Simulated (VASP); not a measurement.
A run of VASP 6.6.1 is set up as follows.

The input run.py:

```python
from ase.calculators.vasp import Vasp
from ase.dft.bandgap import bandgap
from ase.spacegroup import crystal

atoms = crystal(
    ['Se', 'Ti'],
    basis=[[0.6666666667, 0.3333333333, 0.75], [0.0, 0.0, 0.5]],
    spacegroup=194,
    setting=1,
    cellpar=[3.72872712, 3.72872712, 6.51662902, 90.0, 90.0, 120.0],
    primitive_cell=True,
)
calc = Vasp(
    directory='calc',
    xc='rpbe',
    pp='PBE',
    setups='materialsproject',
    prec='Accurate',
    encut=520,
    ediff=1e-06,
    ismear=0,
    sigma=0.05,
    lreal=False,
    lasph=True,
    nelm=60,
    algo='Fast',
    isif=2,
    lwave=False,
    lcharg=True,
    lmaxmix=4,
    kpts=[9, 9, 5],
    gamma=True,
)
atoms.calc = calc

print('energy (eV):', atoms.get_potential_energy())
print('free energy (eV):', atoms.get_potential_energy(force_consistent=True))
efermi = calc.get_fermi_level()
print('Fermi level (eV):', efermi)
path = atoms.cell.bandpath(npoints=60, eps=1e-4)
print('path:', path.path)
calc.set(kpts=path.kpts, reciprocal=True, icharg=11, isym=0, lcharg=False)
calc.calculate(atoms)
print('gap on the path (eV):', bandgap(calc, efermi=efermi)[0])
print('direct gap on the path (eV):', bandgap(calc, efermi=efermi, direct=True)[0])
```

Potentials or basis: VASP PAW PBE potentials, release 64 (Se, Ti_pv).

Launch:

```bash
$ python run.py
```

Q: Estimate the band gap along the path.

A: None (metal or under the smearing width).

Levels at the corners of the path, in eV from the Fermi level:
```
point  band 14  band 15  band 16  band 17  band 18  band 19
    Γ    -1.85    -1.54    -0.35    -0.35    -0.34    -0.34
    M    -3.30    -1.65    -0.23     0.55     0.84     0.97
    K    -4.34     0.08     0.30     0.30     0.36     0.36
    Γ    -1.85    -1.54    -0.35    -0.35    -0.34    -0.34
    A    -3.18     0.02     0.02     0.08     0.08     0.08
    L    -3.73    -0.83    -0.83     0.94     0.94     1.11
    H    -4.28    -0.20    -0.20     0.62     0.62     1.10
    A    -3.18     0.02     0.02     0.08     0.08     0.08
    L    -3.73    -0.83    -0.83     0.94     0.94     1.11
    M    -3.30    -1.65    -0.23     0.55     0.84     0.97
    K    -4.34     0.08     0.30     0.30     0.36     0.36
    H    -4.28    -0.20    -0.20     0.62     0.62     1.11
```

Caveat: the log is that of the step along the path at fixed density, whose energy, stress, charges and moments have no meaning.

Timing: the RPBE band structure behind this (4 atoms in its input) took 1.8 min of wall time on one MPI rank of Intel Xeon 6975P-C (Granite Rapids). The host was shared, so the time is rough.
